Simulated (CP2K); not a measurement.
# Ag (Im-3m) in CP2K: a series of runs

The runs below take Ag through single point, equation of state, with LDA.

All numbers are computed with CP2K 2026.2; they aren't measurements. Logs are shortened: lines on timing, memory, paths and dates and some standing lists are left out, and cuts for length are marked.

**1. The crystal as given**

It takes space group Im-3m (No. 229, cubic). The conventional cell has a = 3.311 Å, b = 3.311 Å, c = 3.311 Å, α = 90.00°, β = 90.00°, γ = 90.00°. Ag (site symmetry m-3m) has 8 Ag at 2.87 Å as nearest neighbours.

This isn't the form of Ag at room conditions, which is fcc.

**2. Single point, LDA, 18.15 Å³/atom**

File ag_eos.inp:

```
&GLOBAL
  PROJECT ag_eos
  RUN_TYPE ENERGY_FORCE
  PRINT_LEVEL LOW
&END GLOBAL
&FORCE_EVAL
  METHOD QS
  STRESS_TENSOR ANALYTICAL
  &DFT
    BASIS_SET_FILE_NAME BASIS_MOLOPT_UZH
    POTENTIAL_FILE_NAME GTH_POTENTIALS
    &MGRID
      CUTOFF 450
      REL_CUTOFF 60
      NGRIDS 5
    &END MGRID
    &QS
      METHOD GPW
      EPS_DEFAULT 1.0E-10
    &END QS
    &KPOINTS
      SCHEME MONKHORST-PACK 11 11 11
      GAMMA_CENTERED T
      SYMMETRY T
      SYMMETRY_BACKEND SPGLIB
    &END KPOINTS
    &SCF
      SCF_GUESS ATOMIC
      EPS_SCF 1.0E-6
      MAX_SCF 100
      ADDED_MOS 11
      CHOLESKY OFF
      EPS_EIGVAL 1.0E-7
      &DIAGONALIZATION ON
        ALGORITHM STANDARD
      &END DIAGONALIZATION
      &MIXING ON
        METHOD BROYDEN_MIXING
        ALPHA 0.4
        BETA 1.5
        NBUFFER 8
      &END MIXING
      &SMEAR ON
        METHOD FERMI_DIRAC
        ELECTRONIC_TEMPERATURE [K] 116.045
      &END SMEAR
    &END SCF
    &XC
      &XC_FUNCTIONAL
        &LDA_X
        &END LDA_X
        &LDA_C_PW
        &END LDA_C_PW
      &END XC_FUNCTIONAL
    &END XC
    &PRINT
      &KPOINTS ON
      &END KPOINTS
      &MULLIKEN ON
      &END MULLIKEN
      &MO ON
        ENERGIES T
        OCCUPATION_NUMBERS T
        &EACH
          QS_SCF 0
        &END EACH
        ADD_LAST NUMERIC
      &END MO
    &END PRINT
  &END DFT
  &SUBSYS
    &CELL
      A 2.8676768478 0.0000000000 0.0000000000
      B -0.9558922826 2.7036716604 0.0000000000
      C -0.9558922826 -1.3518358302 2.3414483414
      PERIODIC XYZ
    &END CELL
    &COORD
      Ag  0.0000000000 0.0000000000 0.0000000000
    &END COORD
    &KIND Ag
      BASIS_SET TZVP-MOLOPT-PBE-GTH-q11
      POTENTIAL GTH-PADE-q11
    &END KIND
    &PRINT
      &ATOMIC_COORDINATES ON
      &END ATOMIC_COORDINATES
      &CELL ON
      &END CELL
      &SYMMETRY ON
      &END SYMMETRY
    &END PRINT
  &END SUBSYS
  &PRINT
    &FORCES ON
    &END FORCES
    &STRESS_TENSOR ON
    &END STRESS_TENSOR
  &END PRINT
&END FORCE_EVAL
```

Potentials or basis: GTH_POTENTIALS Ag GTH-PADE-q11; TZVP-MOLOPT-PBE-GTH basis.

The run is started by

```console
> OMP_NUM_THREADS=1 cp2k.psmp -i ag_eos.inp -o ag_eos.out
```

ag_eos.out:

```text

 CP2K| version string:                                       CP2K version 2026.2
 CP2K| Input file name                                                ag_eos.inp

 GLOBAL| Force Environment number                                              1
 GLOBAL| Basis set file name                                    BASIS_MOLOPT_UZH
 GLOBAL| Potential file name                                      GTH_POTENTIALS
 GLOBAL| MM Potential file name                                     MM_POTENTIAL
 GLOBAL| Coordinate file name                                      __STD_INPUT__
 GLOBAL| Method name                                                        CP2K
 GLOBAL| Project name                                                     ag_eos
 GLOBAL| Run type                                                   ENERGY_FORCE
 GLOBAL| FFT library                                                       FFTW3
[... 6 lines left out ...]
 GLOBAL| Total number of message passing processes                             1
 GLOBAL| Number of threads for this process                                    1
 GLOBAL| CPU model name                          AMD EPYC 9R45 96-Core Processor

 CELL| Volume [angstrom^3]:                                            18.153850
 CELL| Vector a [angstrom]:       2.868     0.000     0.000   |a| =     2.867677
 CELL| Vector b [angstrom]:      -0.956     2.704     0.000   |b| =     2.867677
 CELL| Vector c [angstrom]:      -0.956    -1.352     2.341   |c| =     2.867677
 CELL| Angle (b,c), alpha [degree]:                                   109.471221
 CELL| Angle (a,c), beta  [degree]:                                   109.471221
 CELL| Angle (a,b), gamma [degree]:                                   109.471221
 CELL| Numerically orthorhombic:                                              NO
 CELL| Periodicity                                                           XYZ

 CELL_REF| Volume [angstrom^3]:                                        18.153850
 CELL_REF| Vector a [angstrom     2.868     0.000     0.000   |a| =     2.867677
 CELL_REF| Vector b [angstrom    -0.956     2.704     0.000   |b| =     2.867677
 CELL_REF| Vector c [angstrom    -0.956    -1.352     2.341   |c| =     2.867677
 CELL_REF| Angle (b,c), alpha [degree]:                               109.471221
 CELL_REF| Angle (a,c), beta  [degree]:                               109.471221
 CELL_REF| Angle (a,b), gamma [degree]:                               109.471221
 CELL_REF| Numerically orthorhombic:                                          NO
 CELL_REF| Periodicity                                                       XYZ
[... 9 lines left out ...]
 TOTAL NUMBERS AND MAXIMUM NUMBERS

  Total number of            - Atomic kinds:                                   1
                             - Atoms:                                          1
                             - Shell sets:                                     1
                             - Shells:                                        10
                             - Primitive Cartesian functions:                  5
                             - Cartesian basis functions:                     40
                             - Spherical basis functions:                     34

  Maximum angular momentum of- Orbital basis functions:                        3
[... 107 lines left out ...]
     1 NoMix/Diag. 0.40E+00    8.6     0.42926382       -36.9839261680 -3.70E+01
     2 Broy./Diag. 0.40E+00    5.9     0.09299632       -38.2166814689 -1.23E+00
     3 Broy./Diag. 0.40E+00    5.9     0.06807780       -37.4286219560  7.88E-01
     4 Broy./Diag. 0.40E+00    6.2     0.01330384       -36.9810978233  4.48E-01
     5 Broy./Diag. 0.40E+00    5.8     0.00859863       -36.9311899522  4.99E-02
     6 Broy./Diag. 0.40E+00    6.0     0.00100666       -36.9841769534 -5.30E-02
     7 Broy./Diag. 0.40E+00    6.0     0.00078910       -36.9863611067 -2.18E-03
     8 Broy./Diag. 0.40E+00    5.9     0.00005836       -36.9812495583  5.11E-03
     9 Broy./Diag. 0.40E+00    5.9     0.00004587       -36.9811717672  7.78E-05
    10 Broy./Diag. 0.40E+00    7.1     0.00000287       -36.9814722972 -3.01E-04
    11 Broy./Diag. 0.40E+00    7.5     0.00000135       -36.9814806230 -8.33E-06
    12 Broy./Diag. 0.40E+00    7.6     0.00000005       -36.9814718053  8.82E-06

  *** SCF run converged in    12 steps ***

  Electronic density on regular grids:        -10.9999999988        0.0000000012
  Core density on regular grids:               10.9999999984       -0.0000000016
  Total charge density on r-space grids:       -0.0000000005
  Total charge density g-space grids:          -0.0000000005

  Overlap energy of the core charge distribution:               0.00000000159449
  Self energy of the core charge distribution:                -59.88328035901625
  Core Hamiltonian energy:                                     20.04679595502501
  Hartree energy:                                               8.54747745704541
  Exchange-correlation energy:                                 -5.69244589405721
  Electronic entropic energy:                                  -0.00001896589626
  Fermi energy:                                                 0.24453415901817

  Total energy:                                               -36.98147180530653
  Total energy (extrapolated to T->0):                        -36.98146232235840

 MO| EIGENVALUES AND OCCUPATION NUMBERS FOR K POINT 1
 MO|
 MO|  Index      Eigenvalue [a.u.]        Eigenvalue [eV]             Occupation
 MO|      1               0.032823               0.893153               2.000000
 MO|      2               0.032823               0.893161               2.000000
 MO|      3               0.125642               3.418882               2.000000
 MO|      4               0.141605               3.853259               2.000000
 MO|      5               0.141605               3.853272               2.000000
 MO|      6               0.479671              13.052507               0.000000
[... 298 lines left out ...]
 MO|      6               0.347576               9.458012               0.000000
[... 9 lines left out ...]
 MO|     16               1.780195              48.441566               0.000000
 MO|     17               1.839533              50.056249               0.000000
 MO| Sum:                                                              10.000000
 MO| E(Fermi):            0.244534 a.u.          6.654113 eV

 [... the levels of further k-points ...]

 !-----------------------------------------------------------------------------!
                     Mulliken Population Analysis

 #  Atom  Element  Kind  Atomic population                           Net charge
       1     Ag       1         11.000000                              0.000000
 # Total charge                             11.000000                  0.000000

 !-----------------------------------------------------------------------------!

 ENERGY| Total FORCE_EVAL ( QS ) energy [hartree]            -36.981471740561183

 FORCES| Atomic forces [hartree/bohr]
 FORCES|   Atom     x               y               z               |f|
 FORCES|      1  9.63403561E-15  2.85621777E-15 -1.08091089E-14   1.47583691E-14
 FORCES| Sum     9.63403561E-15  2.85621777E-15 -1.08091089E-14
 FORCES| Total atomic force                                       1.47583691E-14

 STRESS| Analytical stress tensor [bar]
 STRESS|                        x                   y                   z
 STRESS|      x       -1.17596241864E+05  -1.55485646871E-01   7.80373260840E-02
 STRESS|      y       -1.55485646871E-01  -1.17597191515E+05  -2.34466420226E-02
 STRESS|      z        7.80373260840E-02  -2.34466420226E-02  -1.17597472736E+05
 STRESS| 1/3 Trace                                            -1.17596968705E+05
 STRESS| Determinant                                          -1.62625401294E+15

 STRESS| Eigenvectors and eigenvalues of the analytical stress tensor [bar]
 STRESS|                        1                   2                   3
 STRESS| Eigenvalues  -1.17597478356E+05  -1.17597215877E+05  -1.17596211882E+05
 STRESS|      x          -0.056533701938      0.160721577274      0.985379376253
 STRESS|      y           0.050859338959      0.986140032658     -0.157927716474
 STRESS|      z           0.997104441965     -0.041187505249      0.063924339851
```

It took 95 s on 1 thread of AMD EPYC 9R45 (Zen 5), shared host; peak memory 0.38 GiB.

Results:

```yaml
Free_energy: -1006.3170 eV
Pressure: -11.8 GPa
Band_gap_on_the_k_mesh: none (metal or under the smearing width)
```

Caveat: the basis of atomic orbitals isn't converged, which shifts pressures, moduli and gaps.

**3. Single point, LDA, 17.79 Å³/atom (volume scaled by 0.98)**

ag_eos.inp, as its differences from that of step 2:

```diff
@@ -11,2 +11,3 @@
     POTENTIAL_FILE_NAME GTH_POTENTIALS
+    WFN_RESTART_FILE_NAME previous-RESTART.kp
     &MGRID
@@ -27,3 +28,3 @@
     &SCF
-      SCF_GUESS ATOMIC
+      SCF_GUESS RESTART
       EPS_SCF 1.0E-6
@@ -72,5 +73,5 @@
     &CELL
-      A 2.8676768478 0.0000000000 0.0000000000
-      B -0.9558922826 2.7036716604 0.0000000000
-      C -0.9558922826 -1.3518358302 2.3414483414
+      A 2.8484301145 0.0000000000 0.0000000000
+      B -0.9494767048 2.6855256663 0.0000000000
+      C -0.9494767048 -1.3427628331 2.3257334495
       PERIODIC XYZ
```

Potentials or basis: GTH_POTENTIALS Ag GTH-PADE-q11; TZVP-MOLOPT-PBE-GTH basis.

The run is started by

```console
> OMP_NUM_THREADS=1 cp2k.psmp -i ag_eos.inp -o ag_eos.out
```

Run time: 67 s. Hardware: 1 thread of AMD EPYC 9R45 (Zen 5), shared host; peak memory 0.38 GiB.

It converged, with:

```
Free energy            : -1006.3420 eV
Pressure               : -10.2 GPa
Band gap on the k mesh : none (metal or under the smearing width)
```

Caveat: the basis of atomic orbitals isn't converged, which shifts pressures, moduli and gaps.

**4. Single point, LDA, 18.52 Å³/atom (volume scaled by 1.02)**

ag_eos.inp, as its differences from that of step 3:

```diff
@@ -73,5 +73,5 @@
     &CELL
-      A 2.8484301145 0.0000000000 0.0000000000
-      B -0.9494767048 2.6855256663 0.0000000000
-      C -0.9494767048 -1.3427628331 2.3257334495
+      A 2.8866686387 0.0000000000 0.0000000000
+      B -0.9622228796 2.7215772926 0.0000000000
+      C -0.9622228796 -1.3607886463 2.3569550737
       PERIODIC XYZ
```

The run is started by

```console
> OMP_NUM_THREADS=1 cp2k.psmp -i ag_eos.inp -o ag_eos.out
```

It took 60 s on 1 thread of AMD EPYC 9R45 (Zen 5), shared host; peak memory 0.37 GiB.

It converged, with:

* Free energy: -1006.2888 eV
* Pressure: -13.1 GPa
* Band gap on the k mesh: none (metal or under the smearing width)

Caveat: the basis of atomic orbitals isn't converged, which shifts pressures, moduli and gaps.

**5. Single point, LDA, 17.43 Å³/atom (volume scaled by 0.96)**

ag_eos.inp, as its differences from that of step 4:

```diff
@@ -73,5 +73,5 @@
     &CELL
-      A 2.8866686387 0.0000000000 0.0000000000
-      B -0.9622228796 2.7215772926 0.0000000000
-      C -0.9622228796 -1.3607886463 2.3569550737
+      A 2.8289197069 0.0000000000 0.0000000000
+      B -0.9429732356 2.6671310776 0.0000000000
+      C -0.9429732356 -1.3335655388 2.3098032684
       PERIODIC XYZ
```

The run is started by

```console
> OMP_NUM_THREADS=1 cp2k.psmp -i ag_eos.inp -o ag_eos.out
```

Run time: 64 s. Hardware: 1 thread of AMD EPYC 9R45 (Zen 5), shared host; peak memory 0.38 GiB.

Results (log left out):

```yaml
Free_energy: -1006.3632 eV
Pressure: -8.5 GPa
Band_gap_on_the_k_mesh: none (metal or under the smearing width)
```

Caveat: the basis of atomic orbitals isn't converged, which shifts pressures, moduli and gaps.

**6. Single point, LDA, 18.88 Å³/atom (volume scaled by 1.04)**

ag_eos.inp, as its differences from that of step 5:

```diff
@@ -73,5 +73,5 @@
     &CELL
-      A 2.8289197069 0.0000000000 0.0000000000
-      B -0.9429732356 2.6671310776 0.0000000000
-      C -0.9429732356 -1.3335655388 2.3098032684
+      A 2.9054137655 0.0000000000 0.0000000000
+      B -0.9684712552 2.7392503676 0.0000000000
+      C -0.9684712552 -1.3696251838 2.3722604056
       PERIODIC XYZ
```

Potentials or basis: GTH_POTENTIALS Ag GTH-PADE-q11; TZVP-MOLOPT-PBE-GTH basis.

The run is started by

```console
> OMP_NUM_THREADS=1 cp2k.psmp -i ag_eos.inp -o ag_eos.out
```

It took 61 s on 1 thread of AMD EPYC 9R45 (Zen 5), shared host; peak memory 0.37 GiB.

The run converged. Its results:

| Item | Value |
| --- | --- |
| Free energy | -1006.2578 eV |
| Pressure | -14.2 GPa |
| Band gap on the k mesh | none (metal or under the smearing width) |

Caveat: the basis of atomic orbitals isn't converged, which shifts pressures, moduli and gaps.

**7. Single point, LDA, 17.06 Å³/atom (volume scaled by 0.94)**

ag_eos.inp, as its differences from that of step 6:

```diff
@@ -73,5 +73,5 @@
     &CELL
-      A 2.9054137655 0.0000000000 0.0000000000
-      B -0.9684712552 2.7392503676 0.0000000000
-      C -0.9684712552 -1.3696251838 2.3722604056
+      A 2.8091364044 0.0000000000 0.0000000000
+      B -0.9363788015 2.6484792011 0.0000000000
+      C -0.9363788015 -1.3242396005 2.2936502695
       PERIODIC XYZ
```

The run is started by

```console
> OMP_NUM_THREADS=1 cp2k.psmp -i ag_eos.inp -o ag_eos.out
```

It took 73 s on 1 thread of AMD EPYC 9R45 (Zen 5), shared host; peak memory 0.37 GiB.

The run converged. Its results:

| Item | Value |
| --- | --- |
| Free energy | -1006.3801 eV |
| Pressure | -6.4 GPa |
| Band gap on the k mesh | none (metal or under the smearing width) |

Caveat: the basis of atomic orbitals isn't converged, which shifts pressures, moduli and gaps.

**8. Single point, LDA, 19.24 Å³/atom (volume scaled by 1.06)**

ag_eos.inp, as its differences from that of step 7:

```diff
@@ -73,5 +73,5 @@
     &CELL
-      A 2.8091364044 0.0000000000 0.0000000000
-      B -0.9363788015 2.6484792011 0.0000000000
-      C -0.9363788015 -1.3242396005 2.2936502695
+      A 2.9239200846 0.0000000000 0.0000000000
+      B -0.9746400282 2.7566982926 0.0000000000
+      C -0.9746400282 -1.3783491463 2.3873707519
       PERIODIC XYZ
```

The run is started by

```console
> OMP_NUM_THREADS=1 cp2k.psmp -i ag_eos.inp -o ag_eos.out
```

Run time: 60 s. Hardware: 1 thread of AMD EPYC 9R45 (Zen 5), shared host; peak memory 0.37 GiB.

It converged, with:

| Quantity | Value |
| --- | --- |
| Free energy | -1006.2245 eV |
| Pressure | -15.2 GPa |
| Band gap on the k mesh | none (metal or under the smearing width) |

Caveat: the basis of atomic orbitals isn't converged, which shifts pressures, moduli and gaps.

**9. Equation of state, LDA**

Potentials or basis: GTH_POTENTIALS Ag GTH-PADE-q11; TZVP-MOLOPT-PBE-GTH basis.

This step only gathers the single runs of the series.

What came out:

```
Equilibrium volume : 16.18 Å³/atom (rough: see the caveat)
Bulk modulus       : 139 GPa (rough)
```

Energy against volume, from the lowest point:
| volume (Å³/atom) | energy (meV/atom) |
| --- | --- |
| 17.065 | 0.00 |
| 17.428 | 16.90 |
| 17.791 | 38.11 |
| 18.154 | 63.07 |
| 18.517 | 91.26 |
| 18.880 | 122.25 |
| 19.243 | 155.58 |

Caveat: the minimum lies near or beyond the end of the volumes run; the basis of atomic orbitals isn't converged, which shifts pressures, moduli and gaps.
